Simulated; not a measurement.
Na$_{2}$Te: excitons and shallow donors from band masses and screening

Method: DFT PBE, scalar-relativistic, plane waves, PAW.

Cutoff 420 eV; k points 6×6×6 on the computed 3-atom cell (Γ-centred); Gaussian smearing, width 0.02 eV; no spin polarisation.

Relaxed cell: Fm-3m, a = 7.332 Å, b = 7.332 Å, c = 7.332 Å, α = 90.00°, β = 90.00°, γ = 90.00°, 3 atoms in the primitive cell. Whether it is the stable form of this composition wasn't checked.

The calculation gives a Kohn–Sham gap of 2.03 eV, an electron mass of 0.215 mₑ and a hole mass of 0.646 mₑ (harmonic means over x, y, z and over the bands degenerate at each edge), and ε∞ = 4.84 (independent particles, mean of the diagonal).

Problem. Estimate the binding energy and radius of a Wannier–Mott exciton and of a shallow donor, and say whether the hydrogenic model can hold.

Solution. The reduced mass is μ = mₙmₕ/(mₙ + mₕ) = 0.161 mₑ, with mₙ and mₕ the band masses. With E_b = 13.606 eV × μ/ε² and a = 0.529 Å × ε/μ (μ in mₑ) the exciton has E_b = 94 meV and a = 15.9 Å. For a donor μ is the electron mass: 125 meV and 11.9 Å. The exciton's radius is 3 times the shortest lattice vector (5.18 Å), so the continuum picture is reasonable. In a polar crystal the ions screen too, so a state bound more weakly than an optical phonon feels the larger static constant, which lowers the energy and widens the orbit. The other way, the small Kohn–Sham gap and the missing local fields make ε∞ too large and the masses tend to be too light, which underbinds.

Spin-orbit coupling is left out, which matters for the bands of heavy elements.

Cost: 4 runs of about 0.82 core-minutes in all, on Arm Neoverse V2 (shared hosts).